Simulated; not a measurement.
**Sc: settings compared**

Launch command:

```bash
dft run input.yaml --threads 1 --pin off --max-ram 2560MiB --backend cpu --events-out ev --progress --plain --runs-dir out
```

Input:

```yaml
crystal:
  lattice:
    - [3.362185, 0.0, 0.0]
    - [-1.681093, 2.91174, 0.0]
    - [0.0, 0.0, 5.358057]
  atoms:
    - { symbol: Sc, position: [0.33333, 0.66667, 0.25] }
    - { symbol: Sc, position: [0.66666, 0.33333, 0.75] }
  symmetry: { tolerance: 0.0003 }
kpoints:
  mp_grid: { grid: [6, 6, 4], shift: [0, 0, 0] }
magnetization:
  spin_polarized: false
scf:
  occupations: { method: fermi_dirac }
hamiltonian:
  pseudopotentials: { kind: paw }
  xc: r2scan
basis:
  ecutwfc: 500
output:
  forces: true
  stress: true
  eigenvalues: true
```

Origin of the cell: a database entry, scaled a little.

The smearing width isn't typed, so it takes its default of 0.1 eV.

Output of this run (shortened):

```
Warning: the atoms were moved onto the symmetric positions of the space group found under crystal.symmetry.tolerance 3.0e-4 (fractional; no operation is sought that the atoms, as they stand i […]
Pseudopotentials: kind: paw
Pseudopotential: Sc, paw, valence charge 11, recommended cutoff 500 eV (meta_gga), Sc.paw
Functional definition: r2SCAN
  exchange = r2scan_x(k0 = k0, k1 = k1, a1 = a1)
  correlation = r2scan_c
Crystal: 2 atoms, lattice volume = 52.454 Å³
Basis set: ecut = 500 eV, 1339 PW (Γ), exchange–correlation on 100×100×160 points (64 copies of the dense FFT grid, shifted against one another)
Bands: 15, of which v1, the nominal top of the filled ones, is band 11 counted from 1 (10 counted from 0)
Symmetry: 24 space group operations
Space group: P63/mmc (ITA 194), of the structure as read, at distance tolerance 1.1e-3 Å
[… 4 lines left out …]
Initial density: superposition of atomic densities (neutral atoms: chi_scale 0, normalization atom), corrected by the library's trained network
Functional: x = r2scan, c = r2scan; τ floored in thin density (d = 2e-4 eV/Å³)
SCF iter   1: F=—  HF=-4281.168020 eV  Δρ=1.10e-2  dr2=6.72e-2  dr2_τ=3.97e-3
SCF iter   2: F=—  HF=-4281.188048 eV  Δρ=4.79e-3  dr2=1.46e-2  dr2_τ=4.25e-4
SCF iter   3: F=—  HF=-4281.185056 eV  Δρ=1.25e-3  dr2=8.27e-4  dr2_τ=7.00e-5
SCF iter   4: F=—  HF=-4281.185358 eV  Δρ=2.55e-4  dr2=3.70e-5  dr2_τ=5.11e-7
SCF iter   5: F=—  HF=-4281.185374 eV  Δρ=3.54e-5  dr2=4.08e-7  dr2_τ=4.92e-8
SCF iter   6: F=-4281.185375 eV  HF=-4281.185375 eV  Δρ=9.09e-6  dr2=3.08e-8  dr2_τ=1.36e-9
SCF 1 converged in 6 iterations: F = -4281.185375 eV  dr2 = 3.08e-8
SCF converged after 6 iterations
Free energy (F): -4281.185375 eV
Harris-Foulkes:  -4281.185375 eV  (|F-HF|=2.34e-8)
Internal energy: -4281.063973 eV  (E = F + TS)
E sigma→0 (E₀):  -4281.124674 eV
Entropy (-TS):   -0.121402 eV (-60.701 meV/atom)
Fermi energy:    8.593102 eV
--- Per-component energies (eV) ---
  E_band       = -377.560651
  E_kinetic    = 518.044350
  E_local      = -1729.395329  (includes V_loc(G=0)·N_el)
  E_nonlocal   = 163.110009
  E_hartree    = 587.742591
  E_xc         = -198.988107
  E_vxc        = -281.219214  (∫ρ·V_xc dr)
  E_paw        = -1927.533715  (= ΣΔE_a)
  E_vpaw       = -242.168644  (= ΣTr[D̂ρ^β])
  E_aug_tail   = 0.000009  (compensation charges beyond the density's cutoff)
  E_vtau       = 18.585551  (kinetic-family band-sum trace: ∫τ·v_τ [+ j·A + Jᵃ·Aᵃ] dr)
  E_ewald      = -1693.566797
  E_core_change = -0.476984  (= ΣΔE_core)
  E_smearing   = -0.121402  (= −TS)
  Σ components = -4281.185375   (vs F -4281.185375, Δ=0.00e0)
--- Forces (eV/Å), atoms counted from 1 ---
  atom   1  Sc     0.000000    -0.000000     0.000000
  atom   2  Sc    -0.000000     0.000000    -0.000000
  max |Σ_I F_I| component: 9.25e-18 eV/Å
--- Stress (GPa, compression-positive) ---
       -2.141126      -0.000000       0.000000
       -0.000000      -2.141126      -0.000000
        0.000000      -0.000000      -3.105275
  P = ⅓ Tr σ = -2.4625 GPa (-24.625 kbar)
```

The same input was run again with these changes:

1. `basis.xc_grid` default → 1
2. `hamiltonian.hubbard` default → { sites: [{ species: Sc, l: d, u_eff: 5.0 }], double_counting: fll }
3. `scf.occupations.method` fermi_dirac → tetrahedron_uncorrected
4. `crystal.atoms[0].symbol` Sc → sc; `scf.max_iter` default → 75

```
 run            end  SCF iterations  P (GPa)  max force component (eV/Å)  moment (μB)  ΔE(σ→0) (meV/atom)
base      converged               6    -2.46                       0.000            –                   0
   1      converged               6    -2.46                       0.000            –               -0.17
   2      converged               8     6.43                       0.000            –                   –
   3      converged               6    -2.45                       0.000            –               36.77
   4  input refused               0        –                           –            –                   –
```

Energies are compared only where functional, datasets, charge and starting cell are the same.

Caveats of the base run: the k mesh is coarse if the cell is a metal.

The base run took 3.5 s on 1 thread of Intel(R) Xeon(R) Platinum 8488C (Sapphire Rapids), with other jobs on the host, peak memory 0.47 GiB, from the program's own first density.
